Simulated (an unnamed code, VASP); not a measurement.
# AlCu3 in VASP and in the unnamed code

INCAR

```
  ALGO = Normal
  EDIFF = 1E-7
  ENCUT = 520
  GGA = PE
  ISIF = 2
  ISMEAR = -1
  LASPH = True
  LCHARG = False
  LREAL = False
  LWAVE = False
  NBANDS = 26
  NELM = 60
  PREC = Accurate
  SIGMA = 0.05
```

The input KPOINTS:

```
k-points
0
Gamma
  8 8 8
```

POSCAR

```
AlCu3
1.0
    0.0000000000      2.8880109880      2.8880109880
    2.8880109880      0.0000000000      2.8880109880
    2.8880109880      2.8880109880      0.0000000000
Cu Al
3 1
Direct
    0.7572080000      0.7514350000      0.7481560000
    0.2556330000      0.2569450000      0.2513670000
    0.4894280000      0.4982750000      0.5108770000
   -0.0058130000     -0.0159550000      0.0065840000
```

File input.yaml:

```yaml
crystal:
  lattice:
    - [0.0, 2.888010988, 2.888010988]
    - [2.888010988, 0.0, 2.888010988]
    - [2.888010988, 2.888010988, 0.0]
  atoms:
    - { symbol: Cu, position: [0.757208, 0.751435, 0.748156] }
    - { symbol: Cu, position: [0.255633, 0.256945, 0.251367] }
    - { symbol: Cu, position: [0.489428, 0.498275, 0.510877] }
    - { symbol: Al, position: [-0.005813, -0.015955, 0.006584] }
hamiltonian:
  xc: pbe
  pseudopotentials: { kind: paw }
kpoints:
  mp_grid: { grid: [8, 8, 8] }
scf:
  occupations: { method: fermi_dirac, width: 0.05 }
output:
  forces: true
  stress: true
  eigenvalues: true
```

Change from the starting cell: atoms moved at random, drawn with an rms of 0.05 Å.

Alike in both runs: task single point; functional PBE; k mesh 8 × 8 × 8; occupations fermi-dirac, width 0.05 eV; no spin polarisation.

```csv
,VASP,unnamed code
version,VASP 6.6.1,unnamed code
potentials or method,"VASP PAW PBE potentials, release 64 (Cu, Al)",unnamed-code PAW
plane-wave cutoff (eV),520,420
valence electrons in the cell,36,60
```

The unnamed code gave:

* gap on the k mesh at the Fermi level (eV): none
* pressure (GPa): 6.4
* largest component of the traceless stress (GPa): 0.31
* rms of the force components (eV/Å): 0.330

Q: Estimate VASP's values.

A: gap on the k mesh at the Fermi level (eV): none; pressure (GPa): 6.8; largest component of the traceless stress (GPa): 0.31; rms of the force components (eV/Å): 0.331.

Atom by atom the forces differ by 0.001 eV/Å (rms over components). A gap of «none» marks a metal or a gap that the smearing closes. The two sets of potentials don't hold the same shells in valence.

Run times:

|  | VASP | unnamed code |
| --- | --- | --- |
| wall time | not given | 13 s |
| run on | 1 core | 2 threads |
| processor | Intel Xeon 6975P-C (Granite Rapids) | Arm Neoverse V2 |
| launch command | `mpirun -np 1 vasp_std > vasp.out` | `dft run input.yaml --threads 2 --pin off --max-ram 5120MiB --backend cpu --events-out ev --progress --plain --runs-dir out` |

Each time is that of a single run on a host shared with other jobs, which can slow it. A time includes anything else that the run computed. The unnamed code was a development build. These times show the scale of the cost.
